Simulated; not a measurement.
## Two inputs for LiBH16O10

Cell: a Materials Project structure (computed, not necessarily an observed phase), atoms as given.

```
Li B H O
1.0
     6.01718    0.00000    0.00000
    -0.11522    6.49843    0.00000
    -0.03160   -3.14398    5.84349
Li B H O
1 1 16 10
Direct
  0.28439 0.32331 0.66317
  0.70794 0.65396 0.33516
  0.55580 0.99557 0.01389
  0.77608 0.31040 0.24992
  0.70707 0.01260 0.54859
  0.78616 0.74763 0.08715
  0.04344 0.55297 0.52977
  0.04510 0.95811 0.44153
  0.04283 0.44698 0.02312
  0.38985 0.54822 0.18446
  0.29899 0.61571 0.51382
  0.29939 0.89196 0.38560
  0.77754 0.97108 0.88027
  0.19514 0.22460 0.97848
  0.22145 0.83641 0.86209
  0.21605 0.98873 0.14063
  0.67874 0.41733 0.83400
  0.67974 0.39082 0.58136
  0.72213 0.00741 0.03232
  0.61351 0.32421 0.67658
  0.26999 0.98697 0.99693
  0.45922 0.66293 0.33221
  0.18810 0.37032 0.96293
  0.19055 0.58512 0.61204
  0.18912 0.01473 0.40737
  0.79562 0.60567 0.10517
  0.78888 0.46757 0.38410
  0.79557 0.87566 0.52133
```

Atoms are numbered from 1 in the order listed; like atoms form one site, named after its first atom.

Reference run. Computed with an electronic-structure code: DFT, PBE, plane waves and PAW, scalar-relativistic, 420 eV cutoff, Γ-centred 4×4×4 k-points, Fermi–Dirac smearing 0.02 eV.

**Question.** The input is changed as follows: `scf.occupations.width`: 0.02 → 0.15; `accuracy`: not typed → medium; `scf.n_extra_bands`: not typed → 2. What happens to V_zz (10²¹ V/m²) and η?

**Answer.** 

```json
{"site": "B", "atom": "2", "V_zz reference": "-0.25", "η reference": "0.50", "V_zz changed": "-0.25", "η changed": "0.50"}
{"site": "H6", "atom": "6", "V_zz reference": "3.40", "η reference": "0.09", "V_zz changed": "3.40", "η changed": "0.09"}
{"site": "H13", "atom": "13", "V_zz reference": "3.69", "η reference": "0.09", "V_zz changed": "3.69", "η changed": "0.09"}
{"site": "H17", "atom": "17", "V_zz reference": "2.92", "η reference": "0.13", "V_zz changed": "2.92", "η changed": "0.13"}
{"site": "H18", "atom": "18", "V_zz reference": "2.88", "η reference": "0.13", "V_zz changed": "2.88", "η changed": "0.13"}
{"site": "O19", "atom": "19", "V_zz reference": "-12.26", "η reference": "0.93", "V_zz changed": "-12.26", "η changed": "0.93"}
{"site": "O20", "atom": "20", "V_zz reference": "-12.05", "η reference": "0.86", "V_zz changed": "-12.05", "η changed": "0.86"}
{"site": "O21", "atom": "21", "V_zz reference": "-10.80", "η reference": "0.95", "V_zz changed": "-10.80", "η changed": "0.95"}
{"site": "O23", "atom": "23", "V_zz reference": "-11.41", "η reference": "0.94", "V_zz changed": "-11.41", "η changed": "0.94"}
{"site": "O26", "atom": "26", "V_zz reference": "11.05", "η reference": "0.93", "V_zz changed": "11.05", "η changed": "0.93"}
{"site": "O27", "atom": "27", "V_zz reference": "10.61", "η reference": "0.92", "V_zz changed": "10.61", "η changed": "0.92"}
{"site": "O28", "atom": "28", "V_zz reference": "11.23", "η reference": "0.69", "V_zz changed": "11.23", "η changed": "0.69"}
```

All printed values agree. The table leaves out 16 of the 28 sites, with |V_zz| up to 11.37; their tensors move by 0.01 at most along any direction. The gap of 5.1 eV is far wider than the smearing, so the levels stay full or empty whatever the smearing's form; with a small gap this would fail. SCF iterations: 7 and 8.

On the reference run: The lattice is static: at room temperature water may turn and average the couplings of its hydrogen.

Time and hardware: of two timed runs behind this (inputs of 28 atoms), the shorter took 64 s of wall time and the longer 86 s, on one thread of Arm Neoverse V1. Launch command: `dft run input.yaml --threads 1 --pin off --max-ram 2560MiB --backend cpu --events-out ev --progress --plain --runs-dir out`. The hosts were shared with other jobs. The program was a development build.
